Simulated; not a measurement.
# SrFeO3 (Pm-3m): relaxation of cell and atoms with PBEsol+D4

Aim: the relaxation of cell and atoms of SrFeO3 with PBEsol+D4.

Everything below comes from runs of the program. Logs are shortened: lines on timing, memory, paths and dates and some standing lists are left out, and cuts for length are marked.

## (1) The crystal as given

The structure is cubic, space group Pm-3m (No. 221). Conventional cell: a = 3.829 Å, b = 3.829 Å, c = 3.829 Å, α = 90.00°, β = 90.00°, γ = 90.00°. Around Sr (site symmetry m-3m) lie 12 O at 2.71 Å. Fe (site symmetry m-3m) is surrounded by 6 O at 1.91 Å. O (site symmetry 4/mmm) is surrounded by 2 Fe at 1.91 Å.

The cell is a database's computed one.

## (2) Relaxation of cell and atoms, PBEsol+D4, collinear spin, ferromagnetic start

The input, input.yaml:

```yaml
crystal:
  lattice:
    - [3.8288137933, 0.0, 0.0]
    - [0.0, 3.8288137933, 0.0]
    - [0.0, 0.0, 3.8288137933]
  atoms:
    - { symbol: Sr, position: [0.0, 0.0, 0.0] }
    - { symbol: Fe, position: [0.5, 0.5, 0.5], spin: 3.0 }
    - { symbol: O, position: [0.5, 0.5, 0.0] }
    - { symbol: O, position: [0.5, 0.0, 0.5] }
    - { symbol: O, position: [0.0, 0.5, 0.5] }
hamiltonian:
  xc: pbesol
  pseudopotentials: { kind: paw }
  dispersion: d4
magnetization:
  spin_polarized: true
kpoints:
  mp_grid: { grid: [7, 7, 7] }
scf:
  occupations: { method: fermi_dirac, width: 0.05 }
output:
  forces: true
  stress: true
  eigenvalues: true
relax:
  f_tol: 0.01
  max_steps: 40
  cell: { stress_tol: 0.05 }
```

Potentials or basis: built-in PAW.

The run is started by

```console
$ dft run input.yaml --threads 2 --pin off --max-ram 5632MiB --backend cpu --events-out ev --progress --plain --runs-dir out
```

The program printed:

```text
Warning: RAYON_NUM_THREADS=2 ignored (pool sized by the plan → 2); use --threads N
Engine: dft, x86_64-unknown-linux-gnu
Pseudopotentials: kind: paw
Pseudopotential: Sr, paw, valence charge 10, recommended cutoff 420 eV (normal), Sr.paw
Pseudopotential: Fe, paw, valence charge 16, recommended cutoff 420 eV (normal), Fe.paw
Pseudopotential: O, paw, valence charge 6, recommended cutoff 420 eV (normal), O.paw
Functional definition: PBEsol
  exchange = pbesol_x
  correlation = pbesol_c
Crystal: 5 atoms, lattice volume = 56.130 Å³
Basis set: ecut = 420 eV, 1045 PW (Γ), exchange–correlation on 54×54×54 points (8 copies of the dense FFT grid, shifted against one another)
Bands: 29, of which v1, the nominal top of the filled ones, is band 22 counted from 1 (21 counted from 0)
Symmetry: 48 space group operations
Space group: Pm-3m (ITA 221), of the structure as read, at distance tolerance 3.8e-5 Å
Magnetic group: BNS 221.92 (UNI 1594), of the structure as read, at distance tolerance 3.8e-5 Å
k-points: 20 of 343
Non-local potential: Sr, projectors of the file, l = 0: 3, l = 1: 2, l = 2: 2
Non-local potential: Fe, projectors of the file, l = 0: 3, l = 1: 2, l = 2: 3, l = 3: 1
Non-local potential: O, projectors of the file, l = 0: 2, l = 1: 2, l = 2: 1
PAW form: soft (Blöchl's): semilocal exchange-correlation on the pseudo side does not see the compensation charge
PAW frozen core: Sr, regenerated for the run's functional, and the local potential with it (the file was generated under x = pbe(κ = 0.804, μ = 0.2195149727645171), c = pbe(β = 0.06672455060314922))
PAW frozen core: Fe, regenerated for the run's functional, and the local potential with it (the file was generated under x = pbe(κ = 0.804, μ = 0.2195149727645171), c = pbe(β = 0.06672455060314922))
PAW frozen core: O, regenerated for the run's functional, and the local potential with it (the file was generated under x = pbe(κ = 0.804, μ = 0.2195149727645171), c = pbe(β = 0.06672455060314922))
PAW one-centre angular grid: Sr, 110 points (default); XC on 64 Gauss nodes
PAW one-centre angular grid: Fe, 590 points (default); XC on 64 Gauss nodes
PAW one-centre angular grid: O, 110 points (default); XC on 64 Gauss nodes
Initial density: superposition of atomic densities (chi_scale 0.1, normalization cell, long waves kept (reshape's long-wave potential 0.00 eV rms))
Starting moments: Σ|m| = 3 μB on 1 of 5 sites
Initial wavefunctions: pseudopotential atomic-orbital guess
Functional: x = pbesol(κ = 0.804, μ = 0.12345679012345678), c = pbesol(β = 0.046)
SCF iter   1: F=—  HF=-9627.554268 eV  |F-HF|=—  |Δ(HF+E_count)|=         —  Δρ=4.39e-2 (↑4.08e-2 ↓4.39e-2)  dr2=2.23e0  dr2_m=3.13e-1  M=3.290 μB ∫|m|=3.373 μB  β_m=0.30  ethr=3.10e-3  ⟨swp⟩=7.5  Hψ=5713  notcnv=0
Mixer restart at iter 1: flushing history
preconditioner: auto → Kerker (q_TF=auto, 2.620 Å⁻¹)  [metal: Δε(μ)=0.053 eV  Ē_g=12.618 eV  σ=0.050 eV  W_gap=0.25  n_scr=18 (ndim 8)  ℏωp=28.9 eV  f_vac=0.000  D(μ)=1.90/eV (n_scr^D=18)]
spin=Collinear: Kerker preconditioning applied to the charge; magnetization (m = ρ↑ − ρ↓) channel mixes plain (no charge-response kernel on spin).
SCF iter   2: F=—  HF=-9627.197717 eV  |F-HF|=—  |Δ(HF+E_count)|=   3.57e-1  Δρ=3.08e-2 (↑2.89e-2 ↓3.08e-2)  dr2=1.21e0  dr2_m=1.85e-1  M=3.332 μB ∫|m|=3.409 μB  β_m=0.65  ethr=3.10e-3  ⟨swp⟩=2.1  Hψ=1709  notcnv=0  defer=33
SCF iter   3: F=—  HF=-9626.921315 eV  |F-HF|=—  |Δ(HF+E_count)|=   2.76e-1  Δρ=6.94e-3 (↑6.52e-3 ↓6.94e-3)  dr2=9.89e-2  dr2_m=6.78e-3  M=3.461 μB ∫|m|=3.529 μB  β_m=0.72  ethr=2.74e-3  ⟨swp⟩=3.1  Hψ=2214  notcnv=0  defer=33
SCF iter   4: F=—  HF=-9626.935872 eV  |F-HF|=—  |Δ(HF+E_count)|=         —  Δρ=6.60e-3 (↑6.60e-3 ↓4.75e-3)  dr2=1.66e-2  dr2_m=1.26e-2  M=3.410 μB ∫|m|=3.479 μB  β_m=0.72  ethr=2.25e-4  ⟨swp⟩=3.2  Hψ=2500  notcnv=0  defer=30
Mixer restart at iter 4: flushing history
SCF iter   5: F=—  HF=-9626.932410 eV  |F-HF|=—  |Δ(HF+E_count)|=   3.46e-3  Δρ=5.62e-3 (↑1.70e-3 ↓5.62e-3)  dr2=1.62e-2  dr2_m=4.89e-3  M=3.385 μB ∫|m|=3.456 μB  β_m=0.86  ethr=3.76e-5  ⟨swp⟩=2.1  Hψ=2161  notcnv=0  defer=28
SCF iter   6: F=—  HF=-9626.934621 eV  |F-HF|=—  |Δ(HF+E_count)|=   2.21e-3  Δρ=4.32e-3 (↑4.32e-3 ↓1.99e-3)  dr2=3.84e-3  dr2_m=4.12e-3  M=3.345 μB ∫|m|=3.419 μB  β_m=0.58  ethr=3.69e-5  ⟨swp⟩=2.0  Hψ=2282  notcnv=0  defer=28
SCF iter   7: F=—  HF=-9626.932644 eV  |F-HF|=—  |Δ(HF+E_count)|=   1.98e-3  Δρ=1.03e-3 (↑1.03e-3 ↓5.56e-4)  dr2=6.20e-4  dr2_m=8.82e-5  M=3.330 μB ∫|m|=3.405 μB  β_m=0.83  ethr=8.73e-6  ⟨swp⟩=2.0  Hψ=2025  notcnv=0  defer=28
SCF iter   8: F=—  HF=-9626.932905 eV  |F-HF|=—  |Δ(HF+E_count)|=   2.61e-4  Δρ=3.38e-4 (↑3.00e-4 ↓3.38e-4)  dr2=1.59e-4  dr2_m=3.33e-6  M=3.329 μB ∫|m|=3.404 μB  β_m=0.91  ethr=1.41e-6  ⟨swp⟩=2.0  Hψ=1695  notcnv=0  defer=28
[... 93 lines left out ...]
SCF iter   6: F=—  HF=-9627.007135 eV  |F-HF|=—  |Δ(HF+E_count)|=   4.02e-9  Δρ=8.95e-7 (↑8.95e-7 ↓5.33e-7)  dr2=2.64e-10  dr2_m=1.42e-10  M=3.197 μB ∫|m|=3.269 μB  β_m=0.75  ethr=1.16e-12  ⟨swp⟩=2.6  Hψ=2222  notcnv=0
SCF iter   7: F=—  HF=-9627.007135 eV  |F-HF|=—  |Δ(HF+E_count)|=  2.55e-11  Δρ=4.17e-7 (↑4.17e-7 ↓3.48e-7)  dr2=8.59e-11  dr2_m=3.24e-11  M=3.197 μB ∫|m|=3.269 μB  β_m=0.65  ethr=1.00e-12  ⟨swp⟩=2.2  Hψ=1773  notcnv=0
SCF iter   8: F=—  HF=-9627.007135 eV  |F-HF|=—  |Δ(HF+E_count)|=  3.64e-12  Δρ=2.06e-7 (↑2.06e-7 ↓1.95e-7)  dr2=1.48e-11  dr2_m=1.06e-11  M=3.197 μB ∫|m|=3.269 μB  β_m=0.83  ethr=1.00e-12  ⟨swp⟩=1.0  Hψ=1160  notcnv=0
SCF iter   9: F=-9627.007135 eV  HF=-9627.007135 eV  |F-HF|=5.46e-12  |Δ(HF+E_count)|=  3.64e-12  Δρ=7.58e-8 (↑1.76e-8 ↓7.58e-8)  dr2=4.48e-12  dr2_m=5.44e-13  M=3.197 μB ∫|m|=3.269 μB  ethr=1.00e-12  ⟨swp⟩=2.7  Hψ=3464  notcnv=0
SCF 7 converged in 9 iterations: F = -9627.007135 eV  dr2 = 4.48e-12
relax step   7: F+E_penalty+E_count = -9627.00713546 eV  Δ(F+E_penalty+E_count) = +3.925e-4 eV  max|allowed force component| = 3.439e-29 eV/Å  Δτ_max = 0.0000 Å  P = -0.009 GPa  Ω = 53.351 Å³  stress off target by 8.52e-3 GPa  SCF on the basis re-selected at this cell (its energy is not comparable with the rows above)  (9 SCF iters)
basis re-selected at this cell: Δ(F+E_penalty+E_count) = +3.925e-4 eV, ΔP = -0.007 GPa vs the last step (what re-selecting the basis moved, of the pressure what is left beyond the Pulay correction that the steps carried, after the strain that the cell walked since its last selection, with what the two solves' SCF thresholds leave and, on support functions, any second-order correction that the steps lacked; it is no measure of the basis error at this ecutwfc). This SCF's stress stands 8.52e-3 GPa from its target on what of the cell is left free (relax.cell.stress_tol is 5.00e-2 GPa) and its largest allowed force component is 3.44e-29 eV/Å (relax.f_tol is 1.00e-2 eV/Å): within both
SCF converged after 9 iterations
Magnetization: 3.1970 μB (23.5985 up, 20.4015 down)
Absolute magnetization: 3.2753 μB (∫|ρ↑−ρ↓|, with the PAW one-centre terms)
Spin contamination: 0.0416 ħ² per cell (⟨S²⟩ above its minimum at these occupations)
Per-site moments (μB) at R_I (Å): [(0.011469937343879803, 1.0980532685110709), (2.4331263510768766, 0.7764409122682311), (0.14707043466487957, 0.7764409122682311), (0.14707043466487985, 0.7764409122682311), (0.1470704346648794, 0.7764409122682311)]
Free energy (F): -9627.007135 eV
Harris-Foulkes:  -9627.007135 eV  (|F-HF|=5.46e-12)
Internal energy: -9626.995291 eV  (E = F + TS)
E sigma→0 (E₀):  -9627.001213 eV
Entropy (-TS):   -0.011844 eV (-2.369 meV/atom)
Fermi energy:    11.746880 eV
--- Per-component energies (eV) ---
  E_band       = -322.194122
  E_kinetic    = 1117.919278
  E_local      = -4254.603986  (includes V_loc(G=0)·N_el)
  E_nonlocal   = 565.600878
  E_hartree    = 1640.379174
  E_xc         = -509.071857
  E_vxc        = -595.859405  (∫ρ·V_xc dr)
  E_paw        = -4431.010771  (= ΣΔE_a)
  E_vpaw       = -436.017505  (= ΣTr[D̂ρ^β])
  E_aug_tail   = 0.008148  (compensation charges beyond the density's cutoff)
  E_ewald      = -3756.038425
  E_disp       = -0.597144  (pairwise vdW)
  E_core_change = 0.419413  (= ΣΔE_core)
  E_smearing   = -0.011844  (= −TS)
  E_closure    = -0.000000  (closes the sum)
  Σ components = -9627.007135   (vs F -9627.007135, Δ=0.00e0)
--- Forces (eV/Å), atoms counted from 1 ---
  atom   1  Sr     0.00000000    -0.00000000     0.00000000
  atom   2  Fe     0.00000000    -0.00000000     0.00000000
  atom   3  O     -0.00000000    -0.00000000     0.00000000
  atom   4  O      0.00000000    -0.00000000     0.00000000
  atom   5  O     -0.00000000    -0.00000000    -0.00000000
  max |Σ_I F_I| component: 3.84e-29 eV/Å
--- Stress (GPa, compression-positive) ---
       -0.008522       0.000000       0.000000
        0.000000      -0.008522       0.000000
        0.000000       0.000000      -0.008522
  P = ⅓ Tr σ = -0.0085 GPa (-0.085 kbar)
--- Band table (eV; the first three rows and the last of 40) ---
  k-point 0 ↑: bands = ["-77.9569", "-44.0857", "-44.0857", "-44.0857", "-21.0091", "-7.3761", "-5.7425", "-5.7425", "-3.0830", "-3.0830", "-3.0830", "6.8670", "6.8670", "6.8670", "8.2038", "8.2038", "8.2038", "9.5430", "9.5430", "9.5430", "9.8387", "9.8387", "10.4127", "10.4127", "10.4127", "16.6672", "16.6672", "18.1724", "19.5752"]
  k-point 1 ↑: bands = ["-77.9569", "-44.0862", "-44.0856", "-44.0856", "-21.0008", "-7.3694", "-5.8231", "-5.7325", "-3.0651", "-3.0651", "-2.9349", "6.3741", "6.8425", "6.8425", "7.9284", "7.9284", "8.2100", "9.2896", "9.3408", "9.7217", "9.7217", "9.8443", "10.4510", "10.4510", "11.1558", "17.0441", "17.0655", "18.6644", "19.6026"]
  k-point 2 ↑: bands = ["-77.9569", "-44.0872", "-44.0855", "-44.0855", "-20.9821", "-7.3889", "-5.9199", "-5.7100", "-3.0242", "-3.0242", "-2.6486", "5.4953", "6.8037", "6.8037", "7.4556", "7.4556", "8.2240", "8.6422", "8.9445", "9.8455", "9.8455", "9.8486", "10.6672", "10.6672", "12.0479", "17.9562", "18.0139", "19.6670", "19.9279"]
  k-point 19 ↓: bands = ["-74.8413", "-41.0564", "-41.0564", "-41.0564", "-20.8906", "-5.8037", "-5.6209", "-5.6209", "-3.3911", "-3.3911", "-3.2629", "4.6396", "6.1294", "6.1294", "7.0244", "7.1594", "7.1594", "11.0564", "11.0564", "11.1628", "13.0729", "13.0908", "13.0908", "16.2392", "16.2392", "18.8190", "18.8798", "18.8798", "21.5070"]
--- Relaxed structure (5 steps of the walk, 5 accepted, 2 SCFs on fresh bases) ---
  F+E_penalty+E_count = -9627.00713546 eV   max|allowed force component| = 3.439e-29 eV/Å   (the final SCF, on the basis selected at the relaxed cell)
  cell:  # Å, volume = 53.3511 Å³
    - [3.764561998876272, -1.645065160830764e-33, -3.8518598887744713e-34]
    - [-7.462978534500538e-34, 3.764561998876272, 2.527783052008247e-34]
    - [-3.8518598887744713e-34, 2.527783052008247e-34, 3.764561998876272]
  atoms:
    - { symbol: Sr, position: [-1.5760966236876838e-34, 9.557181654374953e-35, 5.030095607521609e-36] }
    - { symbol: Fe, position: [0.5, 0.5, 0.5] }
    - { symbol: O, position: [0.5, 0.5, -7.880483118520267e-35] }
    - { symbol: O, position: [0.5, -1.05632007758901e-34, 0.5] }
    - { symbol: O, position: [3.7893386910341367e-34, 0.5, 0.5] }
```

Wall time 38 s (2 threads of Intel Xeon at 2.70GHz, shared host); peak memory 0.41 GiB.

Results:

```
Free energy                            : -9627.0071 eV
Relaxed volume                         : 10.67 Å³/atom
Relaxed cell                           : a = 3.765 Å, b = 3.765 Å, c = 3.765 Å, α = 90.00°, β = 90.00°, γ = 90.00°
Space group after relaxing (to 0.05 Å) : Pm-3m (No. 221)
Energy gained by relaxing              : 14.8 meV/atom
Ionic steps                            : 7
Pressure after relaxing                : 0.0 GPa
Band gap on the k mesh                 : none (metal or under the smearing width)
Net moment                             : 3.20 μB per cell
Absolute moment                        : 3.28 μB per cell
Site moments                           : Sr +0.01; Fe +2.43; O +0.15 μB
```

The path:
```tsv
step	energy change (eV)	largest force (eV/Å)	volume (Å³)
1	0.0000	0.0000	56.13
2	-0.0713	0.0000	54.32
3	-0.0842	0.0000	53.29
4	-0.0837	0.0000	53.44
5	-0.0738	0.0000	53.44
6	-0.0744	0.0000	53.35
7	-0.0740	0.0000	53.35
```

Final structure:
```
CELL_PARAMETERS angstrom
3.76456 0.00000 0.00000
0.00000 3.76456 0.00000
0.00000 0.00000 3.76456
ATOMIC_POSITIONS crystal
Sr 0.00000 0.00000 0.00000
Fe 0.50000 0.50000 0.50000
O 0.50000 0.50000 0.00000
O 0.50000 0.00000 0.50000
O 0.00000 0.50000 0.50000
```

Caveat: the plane-wave basis is chosen anew once the cell has moved, so the energies of steps on either side of that aren't comparable; the pressure holds a Pulay correction of +0.8 GPa for the finite cutoff; a cell with one magnetic atom can't hold antiferromagnetic order, which such compounds often take; semilocal functionals often make such compounds metallic where correlation or magnetic order opens a gap, which also shifts bond lengths; pairwise dispersion overbinds metals, which lowers pressure and volume; the PAW data sets come from PBE, with cores solved anew for the run's functional, which leaves a small shift of forces and pressure.
